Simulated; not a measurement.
# BP: changes ranked by their effect on the gap on the k mesh

```
CELL_PARAMETERS angstrom
0.00000 2.26900 2.26900
2.26900 0.00000 2.26900
2.26900 2.26900 0.00000
ATOMIC_POSITIONS crystal
B 0.00000 0.00000 0.00000
P 0.75000 0.75000 0.75000
```

Atoms are numbered in the order listed.

The cell is COD entry 9008835, as deposited and not checked against the literature; nothing was relaxed.

These are results of DFT, PBE, all-electron LAPW, scalar-relativistic, not measurements.

Sampling and basis: a Γ-centred 15×15×15 k mesh, Fermi–Dirac smearing of 0.05 eV, basis error target 1 meV/atom, no spin polarisation.

Semilocal functionals give too small gaps.

In this reference run the gap on the k mesh is 1.25 eV. Each change below is made alone, on the same k mesh, with fractional coordinates held unless an atom is moved; x, y and z are the Cartesian axes.

Task: Order the changes by the shift of the gap on the k mesh, most negative first.
A. volume scaled by 1.02
B. volume scaled by 1.06
C. equal xy, yz and zx engineering shear strains of -1 %
D. equal xy, yz and zx engineering shear strains of -3 %
E. z strained by +2 % at fixed volume
F. equal xy, yz and zx engineering shear strains of -2 %

Result: E (-0.22 eV), D (-0.12 eV), F (-0.06 eV), C (-0.03 eV), A (+0.03 eV), B (+0.08 eV).

Cost: 7 timed runs behind this (inputs of 2 atoms) took 14 to 35 s of wall time each (median 26 s), on one thread of various Arm Neoverse and Intel Xeon processors (where recorded). Some hosts were shared with other jobs. The program was a development build.
